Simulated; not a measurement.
## CrSiTe3: the effect of functional

The system is CrSiTe3.

```
Te Cr Si
1.0
     3.41526    1.97180    7.25768
    -3.41526    1.97180    7.25768
     0.00000   -3.94360    7.25768
Te Cr Si
6 2 2
Direct
  0.43975 0.07765 0.72118
  0.07765 0.72118 0.43975
  0.72118 0.43975 0.07765
  0.27882 0.56025 0.92235
  0.92235 0.27882 0.56025
  0.56025 0.92235 0.27882
  0.66619 0.66619 0.66619
  0.33381 0.33381 0.33381
  0.05220 0.05220 0.05220
  0.94780 0.94780 0.94780
```

The cell is a database's computed one.

Alike in all runs:

| Item | Value |
| --- | --- |
| Program | unnamed code |
| Task | band structure |
| Potentials or basis | all-electron LAPW, scalar-relativistic |
| Cutoff | 228 eV (chosen from the basis error) |
| Basis error allowed | 0.002 eV/atom |
| k mesh | 5 × 5 × 5 |
| Occupations | fermi-dirac, width 0.05 eV |
| Spin | collinear spin, ferromagnetic start |
| Starting moments | [0.0, 0.0, 0.0, 0.0, 0.0, 0.0, 3.0, 3.0, 0.0, 0.0] μB |

```tsv
functional	gap on the mesh (eV)	pressure (GPa)	largest force (eV/Å)
LDA	0.48	-3.6	0.46
PBEsol	?	?	?
r2SCAN	0.70	0.0	0.03
```

Problem. What does the run with functional PBEsol give?

Solution. gap on the mesh 0.51 eV; pressure -2.0 GPa; largest force 0.34 eV/Å.

Caveats: spin-orbit coupling is left out, which moves the levels of the heavy elements; only a ferromagnetic start was run, and an antiferromagnetic order may lie lower in energy.

A k mesh can miss the band edges.

Wall time of the runs with 10 atoms in the input: PBEsol band structure, 43 s; LDA band structure, 47 s; r2SCAN band structure, 51 s. They ran on 8 threads of Intel Xeon 6975P-C (Granite Rapids). Launch command: `dft run input.yaml --threads 8 --pin off --max-ram 28672MiB --backend cpu --events-out ev --progress --plain --runs-dir out`. This isn't a like-for-like benchmark. The hosts were shared with other jobs. The program was a development build.
